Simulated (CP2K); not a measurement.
MgAu:

```
Au Mg
1.0
     3.25900    0.00000    0.00000
     0.00000    3.25900    0.00000
     0.00000    0.00000    3.25900
Au Mg
1 1
Cartesian
  0.0000 0.0000 0.0000
  1.6295 1.6295 1.6295
```

- Program: CP2K 2026.2
- Task: relaxation of cell and atoms
- Functional: PBE
- Potentials or basis: POTENTIAL_UZH Au GTH-PBE-q11, Mg GTH-PBE-q10; TZVP-MOLOPT-PBE-GTH basis
- Density cutoff: 19048 eV
- k mesh: 8 × 8 × 8
- Occupations: methfessel-paxton, width 0.2 eV
- Spin: no spin polarisation

At the start: pressure 6.2 GPa; volume 17.31 Å³/atom.

Task: How do energy, volume and symmetry change on relaxing?

Result: Over 6 steps the energy falls by 21.8 meV/atom and the volume is 18.52 Å³/atom (+7.0 %); space group Pm-3m (No. 221, to 0.05 Å).

Step by step:
```csv
step,energy change (eV),largest force (eV/Å),volume (Å³)
1,0.0000,0.0000,34.61
2,-0.0050,0.0000,34.75
3,-0.0431,0.0000,36.75
4,-0.0436,0.0000,37.00
5,-0.0437,0.0000,37.04
6,-0.0437,0.0000,37.04
```

Final structure:
```yaml
crystal:
  lattice:
    - [3.33331, 0.00000, 0.00000]
    - [0.00000, 3.33331, 0.00000]
    - [0.00000, 0.00000, 3.33331]
  atoms:
    - { symbol: Au, position: [0.00000, 0.00000, 0.00000] }
    - { symbol: Mg, position: [0.50000, 0.50000, 0.50000] }
```

Caveat: with these potentials and basis sets, volumes of gold and of layered tellurides can stand 1.5 % and more from those of plane-wave programs; the basis of atomic orbitals isn't converged, which shifts pressures, moduli and gaps.

The PBE cell relaxation behind this (2 atoms in its input) took 4.7 min on one thread of Arm Neoverse V1. The command was `OMP_NUM_THREADS=1 cp2k.psmp -i mgau_vcrelax.inp -o mgau_vcrelax.out`. The host was shared with other jobs, which can slow a run.
